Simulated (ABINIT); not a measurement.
Set up this calculation in ABINIT 10.8.3 (patched build), as the native input.

| Quantity | Value |
| --- | --- |
| Task | single point |
| Functional | PBE |
| Potentials or basis | JTH PAW PBE v2.0 |
| Cutoff | 463 eV |
| k mesh | 8 × 8 × 4 |
| Occupations | fermi-dirac, width 0.05 eV |
| Spin | no spin polarisation |
| Fine-grid cutoff | 925.187 eV |

GaAs:

```xyz
4
Lattice="3.9936 0.0000 0.0000 -1.9968 3.4586 0.0000 0.0000 0.0000 6.5861" Properties=species:S:1:pos:R:3 pbc="T T T"
As    1.9968    1.1529    5.7564
As    0.0000    2.3057    2.4633
Ga    1.9968    1.1529    3.2929
Ga    0.0000    2.3057    6.5860
```

Measurements of this composition are mostly on another form, of space group No. 216.

One way to write it, as run:

run.abi

```
pp_dirpath "./"
pseudos "As.GGA_PBE-JTH.xml, Ga.GGA_PBE-JTH.xml"

acell 3.9935904432 3.9935904432 6.58610919 Angstrom
rprim
     1.0000000000     0.0000000000     0.0000000000
    -0.5000000000     0.8660254038     0.0000000000
     0.0000000000     0.0000000000     1.0000000000
ntypat 2
znucl 33 31
natom 4
typat 1 1 2 2
xred
     0.6666666667     0.3333333333     0.8740159000
     0.3333333333     0.6666666667     0.3740159000
     0.6666666667     0.3333333333     0.4999841000
     0.3333333333     0.6666666667     0.9999841000

ecut 17.0
pawecutdg 34.0
pawxcdev 0

kptopt 1
ngkpt 8 8 4
nshiftk 1
shiftk 0.0 0.0 0.0

ixc 11

nband 34
occopt 3
tsmear 0.00183747

nstep 100
tolvrs 1.0e-9

iomode 3
prtwf 0
prtden 0
prteig 0
prtebands 0
enunit 1
```

Potentials or basis: JTH PAW PBE v2.0.

Run with:

```bash
$ abinit run.abi > log 2>&1
```

It gave:

* Pressure: 2.7 GPa
* Largest force: 0.017 eV/Å
* Band gap on the k mesh: 0.46 eV, direct
* Valence electrons inside the program's atomic spheres: As 12.72; Ga 11.06

Wall time 75 s on 1 thread of Arm Neoverse V2, on a shared host, peak memory 0.16 GiB.
